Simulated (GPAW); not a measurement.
Crystal: TiB2.

```
Ti B
1.0
     3.02920    0.00000    0.00000
    -1.51460    2.62336    0.00000
     0.00000    0.00000    3.22840
Ti B
1 2
Cartesian
  0.0000 0.0000 0.0000
  1.5146 0.8745 1.6142
  0.0000 1.7489 1.6142
```

| Quantity | Value |
| --- | --- |
| Program | GPAW 26.7.0 |
| Task | relaxation of cell and atoms |
| Functional | PBEsol |
| Dispersion | D3 |
| Potentials or basis | PAW data sets generated in the run's folder for this functional |
| Cutoff | 800 eV |
| Basis | pw |
| k mesh | 7 × 7 × 6 |
| Occupations | fermi-dirac, width 0.05 eV |
| Spin | no spin polarisation |

At the start: pressure -9.5 GPa; volume 8.55 Å³/atom.

Where does the relaxation end?

Over 6 steps the energy falls by 9.5 meV/atom and the volume is 8.24 Å³/atom (-3.6 %); space group P6/mmm (No. 191, to 0.05 Å).

Step by step:
```
step  energy change (eV)  largest force (eV/Å)  pressure (GPa)  volume (Å³)
   1              0.0000                0.0000           -9.49        25.66
   2             -0.0097                0.0000           -7.72        25.47
   3             -0.0271                0.0000            0.58        24.68
   4             -0.0275                0.0000            0.28        24.70
   5             -0.0285                0.0000           -0.37        24.74
   6             -0.0285                0.0000           -0.19        24.72
```

Final structure:
```cif
data_structure
_symmetry_space_group_name_H-M 'P 1'
_symmetry_Int_Tables_number 1
_cell_length_a 3.0044
_cell_length_b 3.0044
_cell_length_c 3.1628
_cell_angle_alpha 90.000
_cell_angle_beta 90.000
_cell_angle_gamma 120.000
_cell_volume 24.72
loop_
_atom_site_label
_atom_site_type_symbol
_atom_site_fract_x
_atom_site_fract_y
_atom_site_fract_z
_atom_site_occupancy
Ti1 Ti 0.00000 0.00000 0.00000 1
B1 B 0.66667 0.33333 0.50000 1
B2 B 0.33333 0.66667 0.50000 1
```

Caveat: the real-space grid changes only in steps as the cell moves; pairwise dispersion overbinds metals, which lowers pressure and volume.

Run time: the PBEsol+D3 cell relaxation behind this (3 atoms in its input) took 62 s of wall time on one thread of Arm Neoverse V2. The host was shared, so the time is rough.
